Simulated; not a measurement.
Wanted: the native input for a run.

```yaml
Task: single point
Functional: PBE
Potentials_or_basis: built-in PAW
Cutoff: "420 eV (not typed: the program's choice for these potentials)"
k_mesh: 7 × 7 × 4
Occupations: fermi-dirac, width 0.05 eV
Spin: no spin polarisation
```

Crystal: CuI.

```
I Cu
1.0
     4.31000    0.00000    0.00000
    -2.15500    3.73257    0.00000
     0.00000    0.00000    7.09000
I Cu
2 2
Direct
  0.64888 0.31921 0.88776
  0.32416 0.66750 0.38292
  0.66339 0.32588 0.49708
  0.34177 0.67623 0.00209
```

The cell isn't the ideal one: atoms moved at random, drawn with an rms of 0.05 Å.

These files were run (other wordings do the same):

input.yaml

```yaml
crystal:
  lattice:
    - [4.31, 0.0, 0.0]
    - [-2.155, 3.7325694903, 0.0]
    - [0.0, 0.0, 7.09]
  atoms:
    - { symbol: I, position: [0.648881, 0.319212, 0.88776] }
    - { symbol: I, position: [0.324155, 0.667503, 0.382924] }
    - { symbol: Cu, position: [0.663391, 0.325884, 0.497078] }
    - { symbol: Cu, position: [0.34177, 0.676228, 0.002088] }
hamiltonian:
  xc: pbe
  pseudopotentials: { kind: paw }
kpoints:
  mp_grid: { grid: [7, 7, 4] }
scf:
  occupations: { method: fermi_dirac, width: 0.05 }
output:
  forces: true
  stress: true
  eigenvalues: true
```

Potentials or basis: built-in PAW.

Run with:

```bash
$ dft run input.yaml --threads 2 --pin off --max-ram 5120MiB --backend cpu --events-out ev --progress --plain --runs-dir out
```

It gave:

The pressure is -0.2 GPa and the largest force is 0.432 eV/Å. The band gap on the k mesh is 1.11 eV, direct.

Caveat: odd divisions of the mesh miss points on the zone boundary, where band edges often lie, so the gap on the mesh can be too wide; spin-orbit coupling is left out, which moves the levels of the heavy elements.

Run time: 20 s on 2 threads of Arm Neoverse V2 (shared host), peak memory 0.59 GiB.
